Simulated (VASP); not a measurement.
Here is a VASP 6.6.1 calculation.

INCAR

```
SYSTEM = AgPt
ALGO = Fast
EDIFF = 1E-7
ENCUT = 520
GGA = PE
ISIF = 2
ISMEAR = 0
LASPH = .TRUE.
LCHARG = .TRUE.
LELF = .TRUE.
LREAL = .FALSE.
LVHAR = .TRUE.
LWAVE = .FALSE.
NBANDS = 18
NELM = 100
PREC = Accurate
SIGMA = 0.1
```

KPOINTS

```
k-points
0
G
  18 18 18
  0 0 0
```

Contents of POSCAR:

```
AgPt
1.0
    1.3853360314      0.7998241306      4.6859039606
   -1.3853360314      0.7998241306      4.6859039606
    0.0000000000     -1.5996482612      4.6859039606
Ag Pt
1 1
Direct
    0.0000000000      0.0000000000      0.0000000000
    0.5000000000      0.5000000000      0.5000000000
```

Potentials or basis: VASP PAW PBE potentials, release 64 (Ag, Pt).

Run with:

```sh
$ cat potpaw_PBE.64/Ag/POTCAR potpaw_PBE.64/Pt/POTCAR > POTCAR
$ mpirun -np 1 vasp_std > vasp.out
```

Task: Estimate the band gap on the k mesh.

Result: None (metal or under the smearing width).

Task: Predict the pressure.

Result: 9.6 GPa.

The run has no spin-orbit coupling, so splittings on Pt are missing.

Time and hardware: the PBE single point behind this (2 atoms in its input) took 14 min of wall time on one MPI rank of Intel Xeon Platinum 8559C (Emerald Rapids). The host was shared with other jobs.
